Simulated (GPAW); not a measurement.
Wanted: an ASE script for a GPAW 26.7.0 run.

- Task: equation of state
- Functional: r2SCAN
- Potentials or basis: GPAW PAW data sets (gpaw-data 1.2.1)
- Cutoff: 600 eV
- Basis: pw
- k mesh: 12 × 12 × 12
- Occupations: fermi-dirac, width 0.05 eV
- Spin: no spin polarisation
- Maxiter: 150
- Eos scales: [0.94, 0.96, 0.98, 1.0, 1.02, 1.04, 1.06]

Crystal: Al.

```
Al
1.0
    -1.59122    1.59122    1.59122
     1.59122   -1.59122    1.59122
     1.59122    1.59122   -1.59122
Al
1
Direct
  0.00000 0.00000 0.00000
```

This isn't the form of Al at room conditions, which is fcc.

These files were run (other wordings do the same):

run.py

```python
from ase import Atoms
from ase.eos import EquationOfState
from ase.io import Trajectory
from ase.units import GPa
from gpaw import GPAW, PW

atoms = Atoms(['Al'],
              cell=[[-1.59121869, 1.59121869, 1.59121869],
                    [1.59121869, -1.59121869, 1.59121869],
                    [1.59121869, 1.59121869, -1.59121869]],
              scaled_positions=[[0.0, 0.0, 0.0]],
              pbc=True)

traj = Trajectory('eos.traj', 'w')
volumes, energies = [], []
for x in [0.94, 0.96, 0.98, 1.0, 1.02, 1.04, 1.06]:
    a = atoms.copy()
    a.set_cell(atoms.cell * x**(1 / 3), scale_atoms=True)
    calc = GPAW(mode=PW(600),
                xc='MGGA_X_R2SCAN+MGGA_C_R2SCAN',
                kpts={'size': (12, 12, 12), 'gamma': True},
                occupations={'name': 'fermi-dirac', 'width': 0.05},
                nbands=7,
                convergence={'density': 1e-05, 'energy': 1e-05},
                maxiter=150,
                txt=f'eos-{x:.2f}.txt')
    a.calc = calc
    energies.append(a.get_potential_energy(force_consistent=True))
    volumes.append(a.get_volume())
    p = -a.get_stress()[:3].mean() / GPa
    calc.write(f'eos-{x:.2f}.gpw')
    traj.write(a)
    print(f'{x:.2f} {volumes[-1]:10.4f} A^3 {energies[-1]:14.6f} eV {p:9.3f} GPa', flush=True)

v0, e0, B = EquationOfState(volumes, energies, eos='birchmurnaghan').fit()
print(f'V0 = {v0:.4f} A^3, E0 = {e0:.6f} eV, B0 = {B / GPa:.2f} GPa')
```

Potentials or basis: GPAW PAW data sets (gpaw-data 1.2.1), pw.

Run with:

```console
$ OMP_NUM_THREADS=1 python run.py
```

It gave:

The equilibrium volume is 16.22 Å³/atom (rough: see the caveat) and the bulk modulus is 82 GPa (rough).

Caveat: the PAW data sets were made with another functional, which shifts forces and pressure a little.

It took 100 s on 1 thread of Arm Neoverse V2, on a shared host, peak memory 0.3 GiB.
